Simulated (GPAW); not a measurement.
Crystal: CoO.

```
CELL_PARAMETERS angstrom
0.00000 2.13150 2.13150
2.13150 0.00000 2.13150
2.13150 2.13150 0.00000
ATOMIC_POSITIONS crystal
Co 0.00000 0.00000 0.00000
O 0.50000 0.50000 0.50000
```

| Item | Value |
| --- | --- |
| Program | GPAW 26.7.0 |
| Task | relaxation of cell and atoms |
| Functional | PBEsol |
| Dispersion | D3 |
| Potentials or basis | PAW data sets generated in the run's folder for this functional |
| Cutoff | 800 eV |
| Basis | pw |
| k mesh | 9 × 9 × 9 |
| Occupations | fermi-dirac, width 0.05 eV |
| Spin | collinear spin, ferromagnetic start |
| Starting moments | [2.0, 0.0] μB |

At the start: pressure -12.7 GPa; volume 9.68 Å³/atom.

**Question.** How do energy, volume and symmetry change on relaxing?

**Answer.** Over 5 steps the energy falls by 4.6 meV/atom and the volume is 9.60 Å³/atom (-0.8 %); space group Fm-3m (No. 225, to 0.05 Å); moment 2.93 μB per cell.

Step by step:
| step | energy change (eV) | largest force (eV/Å) | pressure (GPa) | volume (Å³) |
| --- | --- | --- | --- | --- |
| 1 | 0.0000 | 0.0000 | -12.72 | 19.37 |
| 2 | 0.0158 | 0.0000 | 12.21 | 19.05 |
| 3 | -0.0092 | 0.0000 | 0.89 | 19.20 |
| 4 | -0.0092 | 0.0000 | -2.70 | 19.22 |
| 5 | -0.0092 | 0.0000 | -0.09 | 19.21 |

Final structure:
```xyz
2
Lattice="0.0000 2.1256 2.1256 2.1256 0.0000 2.1256 2.1256 2.1256 0.0000" Properties=species:S:1:pos:R:3 pbc="T T T"
Co    0.0000    0.0000    0.0000
O     2.1256    2.1256    2.1256
```

Caveat: each step starts from the last one's moments, so a moment once lost doesn't come back; the real-space grid changes only in steps as the cell moves; a cell with one magnetic atom can't hold antiferromagnetic order, which such compounds often take; pairwise dispersion overbinds metals, which lowers pressure and volume.

Cost: the PBEsol+D3 cell relaxation behind this (2 atoms in its input) took 1.9 min of wall time on one thread of Arm Neoverse V1. The host was shared with other jobs.
